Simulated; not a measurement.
TiClO:

```xyz
6
Lattice="3.3800 0.0000 0.0000 0.0000 3.7900 0.0000 0.0000 0.0000 8.0300" Properties=species:S:1:pos:R:3 pbc="T T T"
Ti    1.6900    0.0000    7.0503
Ti    0.0000    1.8950    0.9797
Cl    0.0000    0.0000    5.4604
Cl    1.6900    1.8950    2.5696
O     0.0000    0.0000    0.5220
O     1.6900    1.8950    7.5080
```

Base run:

* Program: an electronic-structure code
* Functional: LDA
* Potentials or basis: all-electron LAPW, scalar-relativistic
* Cutoff: 376 eV (chosen from the basis error)
* Basis error allowed: 0.002 eV/atom
* k mesh: 8 × 7 × 4
* Occupations: fermi-dirac, width 0.05 eV
* Spin: no spin polarisation

Its results: pressure -5.3 GPa; largest force 1.932 eV/Å.

The run is repeated on the same cell with these changes: functional from LDA to PBEsol. What comes out?

Pressure -1.8 GPa; largest force 1.839 eV/Å.

PBEsol binds less tightly than LDA, so the same cell stands under more pressure.

Caveats: the cell's inner coordinates are idealised or old, which leaves forces on the atoms; this functional lacks dispersion, which binds the layers, so the pressure and a relaxed spacing across them are unreliable (some runs).

Wall times with 6 atoms in the input: LDA band structure, 42 s; PBEsol band structure, 50 s. They ran on 4 threads of Arm Neoverse V2. Launch command: `dft run input.yaml --threads 4 --pin off --max-ram 12288MiB --backend cpu --events-out ev --progress --plain --runs-dir out`. Each time covers all that its run computed. The hosts were shared, and the program was a development build.
